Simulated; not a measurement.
# TiO2: a single-point run

Wanted: field gradients for TiO2.

Program: an electronic-structure code. Level of theory: DFT, PBE, plane-wave PAW, default files, scalar-relativistic. These are calculated values, not measurements.

## (1) The structure to begin with

It takes space group Pbcn (No. 60, orthorhombic). The conventional cell has a = 4.532 Å, b = 5.502 Å, c = 4.906 Å, α = 90.00°, β = 90.00°, γ = 90.00°. Ti (site symmetry 2) has 6 O at 1.87 to 2.06 Å as nearest neighbours. O (site symmetry 1) is surrounded by 3 Ti at 1.87 to 2.06 Å.

Structure file:

```
Ti O
1.0
     4.53180    0.00000    0.00000
     0.00000    5.50190    0.00000
     0.00000    0.00000    4.90630
Ti O
4 8
Direct
  0.00000 0.17040 0.25000
  0.50000 0.32960 0.75000
  0.00000 0.82960 0.75000
  0.50000 0.67040 0.25000
  0.27160 0.38140 0.41420
  0.22840 0.11860 0.91420
  0.77160 0.11860 0.58580
  0.72840 0.38140 0.08580
  0.72840 0.61860 0.58580
  0.77160 0.88140 0.08580
  0.22840 0.88140 0.41420
  0.27160 0.61860 0.91420
```

## (2) The calculation

Input file input.yaml:

```yaml
crystal:
  lattice:
    - [4.5318, 0.0, 0.0]
    - [0.0, 5.5019, 0.0]
    - [0.0, 0.0, 4.9063]
  atoms:
    - { symbol: Ti, position: [0.0, 0.1704, 0.25] }
    - { symbol: Ti, position: [0.5, 0.3296, 0.75] }
    - { symbol: Ti, position: [0.0, 0.8296, 0.75] }
    - { symbol: Ti, position: [0.5, 0.6704, 0.25] }
    - { symbol: O, position: [0.2716, 0.3814, 0.4142] }
    - { symbol: O, position: [0.2284, 0.1186, 0.9142] }
    - { symbol: O, position: [0.7716, 0.1186, 0.5858] }
    - { symbol: O, position: [0.7284, 0.3814, 0.0858] }
    - { symbol: O, position: [0.7284, 0.6186, 0.5858] }
    - { symbol: O, position: [0.7716, 0.8814, 0.0858] }
    - { symbol: O, position: [0.2284, 0.8814, 0.4142] }
    - { symbol: O, position: [0.2716, 0.6186, 0.9142] }
kpoints:
  mp_grid: { grid: [5, 4, 4] }
scf:
  occupations: { method: fixed }
  max_iter: 100
hamiltonian:
  xc: pbe
  pseudopotentials: { kind: paw }
output:
  forces: true
  stress: true
  populations: true
  efg:
    quadrupole_moments_barn: { Ti: 0.247, O: -0.02558 }
    contact_densities: true
```

The run is started by

```
$ dft run input.yaml --threads 1 --pin off --max-ram 2560MiB --backend cpu --events-out ev --progress --plain --runs-dir out
```

What happens when this is run?

The program finished normally. Convergence says nothing about whether the input makes sense.

Fixed occupations are right only where a gap separates filled from empty bands at every k-point. This system has one (2.57 eV on the mesh), so they are sound here.

The occupations need no remedy; a run with other occupations serves as a check.

Timing: of two timed runs behind this (inputs of 12 atoms), the shorter needed 13 s of wall time and the longer 16 s, on one thread of Arm Neoverse V2. The hosts were shared with other jobs. The program was a development build.
